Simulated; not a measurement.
# AlBO3: settings compared

Run with:

```bash
dft run input.yaml --threads 1 --pin off --max-ram 2560MiB --backend cpu --events-out ev --progress --plain --runs-dir out
```

The input file (plane waves):

```yaml
crystal:
  lattice:
    - [4.520955, 0.0, 0.0]
    - [-2.260478, 3.915268, 0.0]
    - [-2.260478, 1.305089, 4.640334]
  atoms:
    - { symbol: Al, position: [0.0, 0.0, 0.0] }
    - { symbol: Al, position: [0.5, 0.5, 0.5] }
    - { symbol: B, position: [0.25, 0.75, 0.75] }
    - { symbol: B, position: [0.75, 0.25, 0.25] }
    - { symbol: O, position: [0.94093, 0.75, 0.75] }
    - { symbol: O, position: [0.25, 0.44093, 0.75] }
    - { symbol: O, position: [0.55907, 0.05907, 0.75] }
    - { symbol: O, position: [0.05907, 0.25, 0.25] }
    - { symbol: O, position: [0.75, 0.55907, 0.25] }
    - { symbol: O, position: [0.44093, 0.94093, 0.25] }
  symmetry: { tolerance: 0.0003 }
kpoints:
  mp_grid: { grid: [5, 5, 5], shift: [0, 0, 0] }
magnetization:
  spin_polarized: false
scf:
  occupations: { method: fermi_dirac }
hamiltonian:
  pseudopotentials: { kind: paw }
  xc: pbe
basis:
  ecutwfc: 420
output:
  forces: true
  stress: true
  eigenvalues: true
  write_density: true
  write_potential: true
  elf: true
  volumetric_format: npy
```

Origin of the cell: a database entry, scaled a little.

The smearing width isn't typed, so it takes its default of 0.1 eV.

Output of this run (shortened):

```
Warning: crystal.lattice misses the space group found at crystal.symmetry.tolerance 3.0e-4 in a digit that the deck types, which is why this is a warning: making the lattice exact moves one o […]
Pseudopotentials: kind: paw
Pseudopotential: Al, paw, valence charge 3, recommended cutoff 420 eV (normal), Al.paw
Pseudopotential: B, paw, valence charge 3, recommended cutoff 420 eV (normal), B.paw
Pseudopotential: O, paw, valence charge 6, recommended cutoff 420 eV (normal), O.paw
Functional definition: PBE
  exchange = pbe_x(kappa = kappa, mu = beta*pi^2/3)
  correlation = pbe_c(beta = beta)
Crystal: 10 atoms, lattice volume = 82.137 Å³
Basis set: ecut = 420 eV, 1605 PW (Γ), exchange–correlation on 64×64×72 points (8 copies of the dense FFT grid, shifted against one another)
Bands: 34, of which v1, the nominal top of the filled ones, is band 24 counted from 1 (23 counted from 0)
Symmetry: 12 space group operations
[… 8 lines left out …]
Initial density: superposition of atomic densities (neutral atoms: chi_scale 0, normalization atom), corrected by the library's trained network
Functional: x = pbe(κ = 0.804, μ = 0.219515), c = pbe(β = 0.066725)
SCF iter   1: F=—  HF=-4803.430041 eV  Δρ=1.52e-3  dr2=7.25e-4  defer=14
SCF iter   2: F=—  HF=-4803.433015 eV  Δρ=8.35e-4  dr2=2.23e-4  defer=19
SCF iter   3: F=—  HF=-4803.433617 eV  Δρ=2.63e-4  dr2=4.04e-5  defer=19
SCF iter   4: F=—  HF=-4803.433674 eV  Δρ=7.32e-5  dr2=1.80e-6  defer=19
SCF iter   5: F=—  HF=-4803.433676 eV  Δρ=2.05e-5  dr2=2.11e-7  defer=19
SCF iter   6: F=-4803.433676 eV  HF=-4803.433676 eV  Δρ=3.16e-6  dr2=3.76e-9
SCF 1 converged in 6 iterations: F = -4803.433676 eV  dr2 = 3.76e-9
SCF converged after 6 iterations
Free energy (F): -4803.433676 eV
Harris-Foulkes:  -4803.433676 eV  (|F-HF|=3.48e-9)
Internal energy: -4803.433676 eV  (E = F + TS)
E sigma→0 (E₀):  -4803.433676 eV
Fermi energy:    9.829562 eV
--- Per-component energies (eV) ---
  E_band       = -14.474949
  E_kinetic    = 1215.355239
  E_local      = -2108.387218  (includes V_loc(G=0)·N_el)
  E_nonlocal   = 329.214452
  E_hartree    = 742.271170
  E_xc         = -589.522023
  E_vxc        = -703.586358  (∫ρ·V_xc dr)
  E_paw        = -2044.209371  (= ΣΔE_a)
  E_vpaw       = -231.628259  (= ΣTr[D̂ρ^β])
  E_aug_tail   = 0.015081  (compensation charges beyond the density's cutoff)
  E_ewald      = -2348.171006
  E_smearing   = -0.000000  (= −TS)
  Σ components = -4803.433676   (vs F -4803.433676, Δ=0.00e0)
--- Forces (eV/Å), atoms counted from 1 ---
  atom   1  Al    -0.000000     0.000000     0.000000
  atom   2  Al    -0.000000    -0.000000     0.000000
  atom   3  B      0.000000     0.000000    -0.000000
  atom   4  B     -0.000000    -0.000000     0.000000
  atom   5  O      0.427987     0.000000     0.000000
  atom   6  O     -0.213994     0.370648     0.000000
  atom   7  O     -0.213994    -0.370648    -0.000000
  atom   8  O     -0.427987    -0.000000    -0.000000
  atom   9  O      0.213994    -0.370648    -0.000000
  atom  10  O      0.213994     0.370648     0.000000
  max |Σ_I F_I| component: 5.55e-17 eV/Å
--- Stress (GPa, compression-positive) ---
       -4.204752       0.000000      -0.000000
        0.000000      -4.204752      -0.000000
       -0.000000      -0.000000      -0.199498
  P = ⅓ Tr σ = -2.8697 GPa (-28.697 kbar)
```

The same input was run again with these changes:

1. `scf.initial_density.chi_scale` default → 0.3; `total_charge` default → 1
2. `scf.mixing.preconditioner` default → kerker_dos
3. `basis.ecutrho_ratio` default → 4; `magnetization` { spin_polarized: false } → { spin_polarized: true } (starts: small); typed moments: Al1 0.2, Al2 0.2, B3 0.2, B4 0.2, O5 0.2, O6 0.2, O7 0.2, O8 0.2, O9 0.2, O10 0.2
4. `kpoints.mp_grid.grid` [5, 5, 5] → [6, 6, 6]

```
 run        end  SCF iterations  P (GPa)  max force component (eV/Å)  moment (μB)  ΔE(σ→0) (meV/atom)
base  converged               6    -2.87                       0.428            –                   0
   1  converged               8        –                       0.282            –                   –
   2  converged               6    -2.87                       0.428            –                0.00
   3  converged              13    -2.87                       0.428         0.00                0.00
   4  converged               6    -2.88                       0.428            –                0.06
```

Energies are compared only where functional, datasets, charge and starting cell are the same.

Run 1: charged cell with a uniform background, whose pressure depends on convention; no moments, though an odd count or open d shells may carry them; the k mesh is coarse if the cell is a metal.
Run 3: a starting moment was lost.

The base run ran for 4.1 s of wall time on 1 CPU thread(s) of a shared host, from the program's own first density.
